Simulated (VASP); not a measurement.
Crystal: In2Au.

```
CELL_PARAMETERS angstrom
0.00000 3.25100 3.25100
3.25100 0.00000 3.25100
3.25100 3.25100 0.00000
ATOMIC_POSITIONS crystal
Au 0.00000 0.00000 0.00000
In 0.75000 0.75000 0.75000
In 0.25000 0.25000 0.25000
```

```yaml
Program: VASP 6.6.1
Task: relaxation of cell and atoms
Functional: PBE
Potentials_or_basis: VASP PAW PBE potentials, release 64 (Au_sv_GW, In_d_GW)
Cutoff: 680 eV
k_mesh: 7 × 7 × 7
Occupations: fermi-dirac, width 0.05 eV
Spin: no spin polarisation
```

At the start: pressure 5.9 GPa; volume 22.91 Å³/atom.

Question: Where does the relaxation end?

Answer: Over 18 steps the energy falls by 37.0 meV/atom and the volume is 25.09 Å³/atom (+9.5 %); space group Fm-3m (No. 225, to 0.05 Å).

Step by step:
```
step  energy change (eV)  largest force (eV/Å)  pressure (GPa)  volume (Å³)
   1              0.0000                0.0000            5.86        68.72
   2             -0.1008                0.0000           -1.42        77.39
   3             -0.1109                0.0000           -0.05        75.23
   4             -0.1109                0.0000            0.09        75.09
   5             -0.1109                0.0000            0.13        75.09
   6             -0.1109                0.0000            0.08        75.10
   7             -0.1109                0.0000            0.10        75.10
   8             -0.1109                0.0000            0.08        75.10
   9             -0.1109                0.0000            0.08        75.10
  10             -0.1109                0.0000            0.10        75.10
  11             -0.1109                0.0000            0.09        75.10
  12             -0.1109                0.0000            0.09        75.11
  13             -0.1109                0.0000            0.08        75.11
  14             -0.1109                0.0000            0.05        75.13
  15             -0.1109                0.0000            0.09        75.16
  16             -0.1109                0.0000            0.05        75.21
  17             -0.1109                0.0000           -0.05        75.32
  18             -0.1109                0.0000           -0.02        75.26
```

Final structure:
```yaml
crystal:
  lattice:
    - [0.00000, 3.35109, 3.35109]
    - [3.35109, 0.00000, 3.35109]
    - [3.35109, 3.35109, 0.00000]
  atoms:
    - { symbol: Au, position: [0.00000, 0.00000, 0.00000] }
    - { symbol: In, position: [0.75000, 0.75000, 0.75000] }
    - { symbol: In, position: [0.25000, 0.25000, 0.25000] }
```

Time and hardware: the PBE cell relaxation behind this (3 atoms in its input) took 10 min on one MPI rank of Intel Xeon Platinum 8259CL (Skylake/Cascade Lake). Launch command: `mpirun -np 1 vasp_std > vasp.out`. The host was shared, so the time is rough.
